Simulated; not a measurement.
Defect calculation, host LiBr

The calculation used DFT PBE, scalar-relativistic, plane waves, PAW. Run with 420 eV cutoff, 2×2×2 k-mesh, shifted by half a step, Gaussian smearing of 0.01 eV, collinear spin in charge 0 alone.

Host crystal, relaxed:

```
CELL_PARAMETERS angstrom
0.00000 2.75445 2.75445
2.75445 0.00000 2.75445
2.75445 2.75445 0.00000
ATOMIC_POSITIONS crystal
Li 0.00000 0.00000 0.00000
Br 0.50000 0.50000 0.50000
```

Supercell of 32 atoms, rows in host cell vectors: -3 1 1; 1 1 -3; 1 -3 1. Atoms relax at the host's cell, keeping the symmetry that the supercell leaves at the site. The cell is small, so energies carry finite-size errors of tenths of an eV. The host's Kohn–Sham gap is 4.91 eV. Atoms are taken from and returned to the elements' standard states.

The defect is an interstitial at (0.250, 0.250, 0.250) of the host cell.

| charge | E_f at the valence band top (eV) | moment (μB) | largest move (Å) | atoms near the site |
| --- | --- | --- | --- | --- |
| 0 | -0.57 | 1.00 | 0.50 | 4 Li at 1.94 Å, 4 Br at 2.88 Å |

Task: Which element is it? Judge by the nearest distance in charge 0 and covalent radii.
A. Be
B. W
C. Ti
D. Os
E. F

Result: E. The nearest neighbour is Li at 1.94 Å, and the summed covalent radii with Li are 2.24 Å for Be, 1.85 Å for F, 2.72 Å for Os, 2.88 Å for Ti, 2.90 Å for W, so F fits best. Bonds can miss such sums by a tenth of an ångström or more.

Cost: 6 of the runs behind this needed 3.3 to 85 s of wall time each (median 7.7 s), on 1 to 4 threads of Arm Neoverse V2 (where recorded). Of these: PBE single point (32 atoms), 4.2 s on 4 threads; PBE relaxation (2 runs, 33 atoms), 20 to 85 s each on 4 threads. This isn't a like-for-like benchmark. Some machines were shared with other jobs. The program was a development build.
